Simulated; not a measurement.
Density of states of NiB2W2 (Immm, a = 3.205 Å, b = 4.575 Å, c = 7.105 Å, α = 90.00°, β = 90.00°, γ = 90.00°), in states per eV and primitive cell, averaged over bins of 0.5 eV. Level of theory: DFT PBE, scalar-relativistic, plane waves, PAW.

Cutoff 420 eV; k points 14×14×14 on the computed 5-atom cell (Γ-centred); Gaussian smearing, width 0.10 eV; no spin polarisation.

The cell is relaxed at this level. The states (both spins) are summed by tetrahedra on a 21×21×21 mesh at the self-consistent density. Energies are bin centres; the table starts no lower than −8 eV and ends at 6 eV, or lower where the solved bands end.

It is a metal at this level.

```csv
E − E_F (eV),total,W 5d,Ni 3d,B 2p,B 2s
-7.80,1.06,0.31,0.06,0.37,0.14
-7.30,1.39,0.43,0.14,0.44,0.17
-6.80,1.56,0.49,0.15,0.55,0.13
-6.30,1.57,0.56,0.17,0.55,0.10
-5.80,1.93,0.67,0.29,0.67,0.11
-5.30,2.77,0.93,0.57,0.95,0.11
-4.80,3.29,1.32,0.82,0.94,0.07
-4.30,5.89,2.29,1.80,1.42,0.12
-3.80,6.12,2.35,2.07,1.24,0.12
-3.30,4.00,1.48,1.86,0.42,0.03
-2.80,3.98,1.44,1.97,0.36,0.03
-2.30,3.86,1.22,2.10,0.35,0.03
-1.80,4.23,1.40,2.30,0.35,0.05
-1.30,3.00,1.19,1.51,0.22,0.02
-0.80,2.36,1.06,0.98,0.23,0.02
-0.30,1.81,0.98,0.58,0.17,0.02
0.20,1.55,1.03,0.31,0.14,0.01
0.70,1.79,1.24,0.30,0.18,0.02
1.20,3.01,2.14,0.41,0.34,0.04
1.70,3.47,2.71,0.30,0.34,0.04
2.20,2.77,2.26,0.16,0.22,0.04
2.70,2.32,1.84,0.11,0.23,0.05
3.20,1.55,0.90,0.07,0.39,0.09
3.70,2.38,1.14,0.14,0.67,0.28
4.20,2.62,1.18,0.14,0.75,0.39
4.70,2.11,1.01,0.06,0.64,0.25
5.20,1.86,0.69,0.06,0.61,0.29
5.70,1.85,0.62,0.05,0.51,0.36
```

The columns after the total are the main Löwdin projections on the occupied valence shells of the potentials; 4 others are left out. The rest of the total lies in those, in shells that are empty in the free atom, which aren't projected, and between the atoms.

Spin-orbit coupling is left out, which matters for the bands of heavy elements. Spin polarisation was left out, and a magnetic state may lie lower.

A ferromagnetic start lost its moments in a first run, so spin was left out; other magnetic orders weren't tried.

Whether NiB2W2 exists in this form wasn't checked.

Cost: 1 run of about 2.9 core-minutes, on Arm Neoverse V2 (shared hosts).